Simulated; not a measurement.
Runs of the program on Co3Sn2S2. Symmetry: R-3m, No. 166, trigonal system. Conventional cell: a = 5.357 Å, b = 5.357 Å, c = 13.127 Å, α = 90.00°, β = 90.00°, γ = 120.00°. Around Sn (site symmetry -3m) lie 6 Co at 2.68 Å. Sn (site symmetry -3m) is surrounded by 6 Co at 2.68 Å and 2 S at 2.85 Å. Co (site symmetry 2/m) has 2 S at 2.17 Å as nearest neighbours. Around S (site symmetry 3m) lie 3 Co at 2.17 Å.

```tsv
level	U	hubbard projectors	double counting	gap on the mesh (eV)	pressure (GPa)	moment (μB)	largest force (eV/Å)
PBEsol	-	-	-	none	-5.4	0.93	(a)
PBEsol+U	Co d U = 2 eV	ortho-atomic (the default)	fll (the default)	none	-5.5	1.00	0.76
PBEsol+U	Co d U = 6 eV	ortho-atomic (the default)	fll (the default)	none	8.1	3.08	(b)
PBEsol+U	Co d U = 1 eV	ortho-atomic (the default)	fll (the default)	none	-5.6	1.00	(d)
PBEsol+U	Co d U = 5 eV	ortho-atomic (the default)	fll (the default)	none	(c)	3.02	0.86
```

Alike in all rows: task projected density of states; potentials or basis built-in PAW; spin collinear, ferromagnetic start; cell as given; k mesh 6 × 6 × 6; cutoff (eV) 420; smearing fermi-dirac 0.05 eV.

Question: Fill in the values left out.

Answer: (a) 0.75; (b) 1.29; (c) 5.5; (d) 0.77.

Caveats: the PAW data sets come from PBE, with cores solved anew for the run's functional, which leaves a small shift of forces and pressure; the density of states is complete only up to the lowest level of the last band computed; the magnetic or orbital state may not be the lowest (some runs); forces of over 1 eV/Å show positions far from the minimum, so gaps and moduli don't describe the material at rest (some runs).

A k mesh can miss the band edges, and the runs leave out spin-orbit coupling on Sn.

A gap of «none» marks a metal or a gap under the smearing width.

Cost: 5 timed runs behind this (inputs of 7 atoms) needed 29 s to 3.9 min of wall time each (median 2.2 min), on 4 threads of Arm Neoverse V1. Launch command: `dft run input.yaml --threads 4 --pin off --max-ram 11264MiB --backend cpu --events-out ev --progress --plain --runs-dir out`. The hosts were shared, so the times are rough. The program was a development build.
